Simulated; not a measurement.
# ThCu2P2 (P-3m1): how the settings move a single-point run

How sensitive is a single-point run of ThCu2P2 (P-3m1) to its settings? A reference run comes first, then three runs with altered input.

Program: an electronic-structure code. Level of theory: reference: DFT PBE, scalar-relativistic, plane waves, PAW. These are calculated values, not measurements.

3 further runs of the same task are left out: 2 that didn't finish, 1 set aside as unsound or not needed.

## 1. The starting structure

Symmetry: P-3m1, No. 164, trigonal system. Conventional cell: a = 4.023 Å, b = 4.023 Å, c = 6.490 Å, α = 90.00°, β = 90.00°, γ = 120.00°. Th (site symmetry -3m) is surrounded by 6 P at 2.90 Å and 6 Cu at 3.30 Å. Around Cu (site symmetry 3m) lie 4 P at 2.40 to 2.41 Å. P (site symmetry 3m) has 4 Cu at 2.40 to 2.41 Å and 3 Th at 2.90 Å as nearest neighbours.

Structure file:

```
Th Cu P
1.0
     4.02290    0.00000    0.00000
    -2.01145    3.48393    0.00000
     0.00000    0.00000    6.49026
Th Cu P
1 2 2
Direct
  0.00000 0.00000 0.00000
  0.33333 0.66667 0.63859
  0.66667 0.33333 0.36141
  0.33333 0.66667 0.26774
  0.66667 0.33333 0.73226
```

## 2. The reference run

The input, input.yaml:

```yaml
crystal:
  lattice:
    - [4.022896954, 0.0, 0.0]
    - [-2.011448477, 3.4839309589, 0.0]
    - [0.0, 0.0, 6.4902628349]
  atoms:
    - { symbol: Th, position: [0.0, 0.0, 0.0] }
    - { symbol: Cu, position: [0.3333333333, 0.6666666667, 0.6385894348] }
    - { symbol: Cu, position: [0.6666666667, 0.3333333333, 0.3614105652] }
    - { symbol: P, position: [0.3333333333, 0.6666666667, 0.2677436625] }
    - { symbol: P, position: [0.6666666667, 0.3333333333, 0.7322563375] }
basis:
  ecutwfc: 420
  ecutrho_ratio: 4
kpoints:
  mp_grid: { grid: [8, 8, 6] }
  band_path:
    path:
      - [[0.0, 0.0, 0.0], [0.5, 0.0, 0.0], [0.33333333, 0.33333333, 0.0], [0.0, 0.0, 0.0], [0.0, 0.0, 0.5], [0.5, 0.0, 0.5], [0.33333333, 0.33333333, 0.5], [0.0, 0.0, 0.5]]
      - [[0.5, 0.0, 0.5], [0.5, 0.0, 0.0]]
      - [[0.33333333, 0.33333333, 0.5], [0.33333333, 0.33333333, 0.0]]
    npoints: 14
hamiltonian:
  xc: pbe
scf:
  occupations: { method: gaussian, width: 0.05 }
  n_extra_bands: 21
output:
  forces: true
  stress: true
  eigenvalues: true
  populations: true
  hubbard: { sites: [{ species: Th, l: f }] }
  dos: { projected: true, de: 0.02, nscf_kmesh: { grid: [12, 12, 9] } }
  bader: true
  write_density: true
  write_potential: true
  elf: true
  volumetric_format: npy
```

On the command line:

```console
dft run input.yaml --threads 4 --pin off --max-ram 6144MiB --backend cpu --events-out ev --progress --plain --runs-dir out
```

## 3. Changed: hubbard.sites [{species: Th, l: f, u_eff: 1.0}], hubbard.double_counting amf

The input, input.yaml:

```yaml
crystal:
  lattice:
    - [4.022896953959, 0.0, 0.0]
    - [-2.011448476979, 3.483930958936, 0.0]
    - [0.0, 0.0, 6.4902628349]
  atoms:
    - { symbol: Th, position: [0.0, 0.0, 0.0] }
    - { symbol: Cu, position: [0.3333333333333, 0.6666666666667, 0.6385894348] }
    - { symbol: Cu, position: [0.6666666666667, 0.3333333333333, 0.3614105652] }
    - { symbol: P, position: [0.3333333333333, 0.6666666666667, 0.2677436625] }
    - { symbol: P, position: [0.6666666666667, 0.3333333333333, 0.7322563375] }
basis:
  ecutwfc: 420
  ecutrho_ratio: 4
kpoints:
  mp_grid: { grid: [8, 8, 6] }
hamiltonian:
  xc: pbe
  hubbard: { sites: [{ species: Th, l: f, u_eff: 1.0 }], double_counting: amf }
scf:
  occupations: { method: gaussian, width: 0.05 }
output:
  forces: true
  stress: true
  write_density: true
  write_potential: true
  elf: true
  volumetric_format: npy
```

## 4. Changed: xc pbesol, mixing.algorithm msr1, mixing.beta 0.5

The input, input.yaml:

```yaml
crystal:
  lattice:
    - [4.022896953959, 0.0, 0.0]
    - [-2.011448476979, 3.483930958936, 0.0]
    - [0.0, 0.0, 6.4902628349]
  atoms:
    - { symbol: Th, position: [0.0, 0.0, 0.0] }
    - { symbol: Cu, position: [0.3333333333333, 0.6666666666667, 0.6385894348] }
    - { symbol: Cu, position: [0.6666666666667, 0.3333333333333, 0.3614105652] }
    - { symbol: P, position: [0.3333333333333, 0.6666666666667, 0.2677436625] }
    - { symbol: P, position: [0.6666666666667, 0.3333333333333, 0.7322563375] }
basis:
  ecutwfc: 420
  ecutrho_ratio: 4
kpoints:
  mp_grid: { grid: [8, 8, 6] }
hamiltonian:
  xc: pbesol
scf:
  occupations: { method: gaussian, width: 0.05 }
  mixing: { algorithm: msr1, beta: 0.5 }
output:
  forces: true
  stress: true
```

## 5. Changed: occupations.method cold, occupations.width 0.001, lower_state_search standard

The input, input.yaml:

```yaml
crystal:
  lattice:
    - [4.022896953959, 0.0, 0.0]
    - [-2.011448476979, 3.483930958936, 0.0]
    - [0.0, 0.0, 6.4902628349]
  atoms:
    - { symbol: Th, position: [0.0, 0.0, 0.0] }
    - { symbol: Cu, position: [0.3333333333333, 0.6666666666667, 0.6385894348] }
    - { symbol: Cu, position: [0.6666666666667, 0.3333333333333, 0.3614105652] }
    - { symbol: P, position: [0.3333333333333, 0.6666666666667, 0.2677436625] }
    - { symbol: P, position: [0.6666666666667, 0.3333333333333, 0.7322563375] }
basis:
  ecutwfc: 420
  ecutrho_ratio: 4
kpoints:
  mp_grid: { grid: [8, 8, 6] }
hamiltonian:
  xc: pbe
scf:
  occupations: { method: cold, width: 0.001 }
  lower_state_search: standard
output:
  forces: true
  stress: true
```

What does the calculation give? Wanted: for each run, ending; energy change; pressure; gap; force.

**Answer**, as computed:

| run | ending | energy change | pressure (GPa) | gap (eV) | force (eV/Å) | cycles | time |
| --- | --- | --- | --- | --- | --- | --- | --- |
| reference | converged | 0 | 0.0 | 0.12 | 0.01 | 8 | 21 s |
| 1: hubbard.sites [{species: Th, l: f, u_eff: 1.0}], hubbard.double_counting amf | converged | -0.6 meV/atom (U changed: no physical gain or loss) | 0.0 | 0.12 | 0.01 | 14 | 6.3 s |
| 2: xc pbesol, mixing.algorithm msr1, mixing.beta 0.5 | converged | not comparable | -4.5 | 0.07 | 0.11 | 9 | 2.3 s |
| 3: occupations.method cold, occupations.width 0.001, lower_state_search standard | converged | 0.0 meV/atom (σ→0) | 0.0 | 0.12 | 0.01 | 8 | 2.2 s |

Times don't compare one to one where runs were asked for different outputs or read a saved state (see the inputs); cycles may leave out searches for a lower state.

Residual by cycle in the longest SCF loop of each run; runs are numbered as in the table. The quantity is the density residual dr2, in eV.

```csv
cycle,reference,run 1,run 2,run 3
1,0.00118,1.2e3,0.0919,0.00135
2,4.7e-4,267,0.0807,4.0e-4
3,0.00249,107,0.00357,5.8e-5
5,4.8e-6,21.9,6.2e-5,3.6e-5
6,1.4e-6,4.53,5.3e-6,3.4e-6
7,7.3e-7,1.17,2.2e-6,2.5e-7
8,9.8e-9,0.0309,1.1e-7,3.7e-8
9,-,0.0328,3.9e-9,-
10,-,0.00681,-,-
12,-,2.5e-6,-,-
13,-,1.9e-6,-,-
14,-,3.2e-8,-,-
```

What this shows: «occupations.method cold, occupations.width 0.001, lower_state_search standard» leaves the energy as it was. A changed U is a change of model: its shifts are not errors of convergence. The gap of the reference lacks spin-orbit coupling, though the cell holds Th.

Timing: 4 timed runs behind this (inputs of 5 atoms) took 2.2 to 21 s of wall time each, on 4 threads of Arm Neoverse V2. For example: PBE single point, 21 s. The hosts were shared, and the program was a development build.
